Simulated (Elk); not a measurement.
# CaO under changes of volume

One of the cells (14.163 Å³/atom); the others are scaled copies at fixed shape and fractional positions:

```
Ca O
1.0
     0.00000    2.41947    2.41947
     2.41947    0.00000    2.41947
     2.41947    2.41947    0.00000
Ca O
1 1
Direct
  0.00000 0.00000 0.00000
  0.50000 0.50000 0.50000
```

The cell is a database's computed one.

- Program: Elk 11.2.3 (patched build)
- Functional: PBE
- Potentials or basis: APW+lo converged
- rgkmax: 10
- k mesh: 10 × 10 × 10
- Occupations: fermi-dirac, width 0.05 eV
- Spin: no spin polarisation

```csv
volume (Å³/atom),energy over the lowest point (meV/atom),gap on the mesh (eV)
13.052,?,?
13.330,14.72,3.64
13.608,5.63,3.65
14.163,0.00,3.66
14.441,2.62,3.66
14.719,8.39,3.66
```

Question: What does the run at 13.052 Å³/atom give?

Answer: Energy over the lowest point 28.60 meV/atom; gap on the mesh 3.63 eV.

Worked out: A Birch-Murnaghan fit of order 3 (a polynomial in V^(-2/3)) to the other rows has its minimum at 14.09 Å³/atom with B0 = V·E''(V) = 105 GPa and B' = 4.4. It gives 28.63 meV/atom at 13.052 Å³/atom, against the run's 28.60. A straight line through the other rows of the gap, of slope 0.2 eV per unit of ln V, extrapolates to 3.64 eV, against the run's 3.63.

Energies are extrapolated to zero smearing.

A mesh can miss the band edges.

Time and hardware: 6 timed runs behind this (PBE equation of state; inputs of 2 atoms) took 21 to 23 s of wall time each (median 22 s), on 4 threads of Arm Neoverse V2. Launch command: `OMP_NUM_THREADS=4 elk`. The hosts were shared, so the times are rough.
